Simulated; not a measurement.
A run of the program is set up as follows.

Contents of input.yaml:

```yaml
crystal:
  lattice:
    - [2.99, 0.0, 0.0]
    - [0.0, 2.99, 0.0]
    - [0.0, 0.0, 2.99]
  atoms:
    - { symbol: Ru, position: [0.0, 0.0, 0.0], spin: 1.0 }
    - { symbol: V, position: [0.5, 0.5, 0.5], spin: 2.0 }
hamiltonian:
  xc: pbe
  pseudopotentials: { kind: paw }
  hubbard:
    sites: [{ species: Ru, l: d, u_eff: 5.0 }, { species: V, l: d, u_eff: 5.0 }]
magnetization:
  spin_polarized: true
kpoints:
  mp_grid: { grid: [7, 7, 7] }
scf:
  occupations: { method: fermi_dirac, width: 0.05 }
output:
  forces: true
  stress: true
  eigenvalues: true
relax:
  f_tol: 0.01
  max_steps: 40
  cell: { stress_tol: 0.05 }
```

Potentials or basis: built-in PAW.

Run with:

```console
$ dft run input.yaml --threads 2 --pin off --max-ram 5632MiB --backend cpu --events-out ev --progress --plain --runs-dir out
```

(1) Estimate the band gap on the k mesh.

(2) Predict the site moments.

(3) What does it give for the relaxed cell?

(4) Predict the net moment.

Answers

(1) none (metal or under the smearing width).

(2) Ru -2.09; V +2.89 μB.

(3) a = 3.454 Å, b = 3.290 Å, c = 3.290 Å, α = 90.00°, β = 90.00°, γ = 90.00°.

(4) 1.11 μB per cell.

Caveat: the magnetic or orbital state may not be the lowest; the electronic state changed during the relaxation; the U is typed as a test and isn't derived for this compound; the starting moments weren't kept.

The PBE+U cell relaxation behind this (2 atoms in its input) needed 2.4 min (wall time) on 2 threads of Intel Xeon Platinum 8488C (Sapphire Rapids), with a peak memory of 1.1 GiB. The host was shared with other jobs. The program was a development build.
